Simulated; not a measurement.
# Settings and field gradients in Si3N4

Cell: an entry of the Crystallography Open Database (COD), its atoms then relaxed with PBE in this cell.

```xyz
28
Lattice="7.7696 0.0000 0.0000 -3.8848 6.7287 0.0000 0.0000 0.0000 5.6318" Properties=species:S:1:pos:R:3 pbc="T T T"
Si   -1.3492    3.4449    3.8918
Si    1.5760    3.8378    3.8918
Si   -0.2268    6.1746    3.8918
Si    3.6580    0.5540    1.0759
Si    2.5356    3.2837    1.0759
Si    5.4608    2.8909    1.0759
Si    1.3190    1.1272    2.7265
Si    6.1339    0.5787    2.7265
Si    4.2015    5.0227    2.7265
Si    0.3167    1.7060    5.5424
Si   -2.5658    5.6014    5.5424
Si    2.2491    6.1500    5.5424
N     0.0000    0.0000    2.7320
N     0.0000    0.0000   -0.0839
N     0.0000    4.4858    3.5657
N     3.8848    2.2429    0.7498
N     2.7247    4.1053    2.6127
N     2.8520    0.3070    2.6127
N     6.0777    2.3164    2.6127
N     2.1929    4.4123    5.4286
N    -1.1601    2.6234    5.4286
N    -1.0328    6.4217    5.4286
N     1.2160    2.1437    4.1165
N     1.4204    6.7099    4.1165
N    -2.6363    4.6038    4.1165
N     1.2485    2.1249    1.3006
N     5.1008    4.5850    1.3006
N     5.3052    0.0188    1.3006
```

Atoms are numbered from 1 in the order listed; like atoms form one site, named after its first atom.

Reference run. The numbers come from a DFT calculation (PBE, plane waves and PAW, scalar-relativistic, 420 eV cutoff, Γ-centred 4×4×5 k-points, Fermi–Dirac smearing 0.02 eV).

It gives V_zz (10²¹ V/m²) N13 -5.54 (η 0.00), Si1 1.54 (η 1.00), among others. Each of these runs changes the input as listed (caps on SCF iterations aside):

A. total_charge: not typed → -1; accuracy: not typed → low
B. scf.lower_state_search: not typed → light; scf.occupations.method: fermi_dirac → gaussian; scf.occupations.width: 0.02 → 0.15

Question: Which of these changes matter for the gradients?

Answer: 

| run | N13 V_zz (η) | Si1 V_zz (η) | largest change of a gradient tensor, all atoms | note |
| --- | --- | --- | --- | --- |
| A | -5.54 (0.00) | -1.43 (0.89) | 0.77 | converged; cell charge -1 on a uniform background; no gap left; on Si1 the largest value lies along another axis; odd number of electrons without spin polarisation |
| B | -5.54 (0.00) | 1.54 (1.00) | 0.00 | converged |

Run A moves them most, on Si7 (V_zz from 0.88 to -1.04).

Run A changes total_charge, accuracy together, so the table can't tell their shares apart.

On the reference run: The database entry as given showed forces above 3 eV/Å or a pressure above 30 GPa, though relaxing it moves no atom far.

Run times: 3 timed runs behind this (inputs of 28 atoms) needed 57 s to 2.6 min of wall time each, on one thread of Arm Neoverse V2. Launch command: `dft run input.yaml --threads 1 --pin off --max-ram 2560MiB --backend cpu --events-out ev --progress --plain --runs-dir out`. The hosts were shared, and the program was a development build.
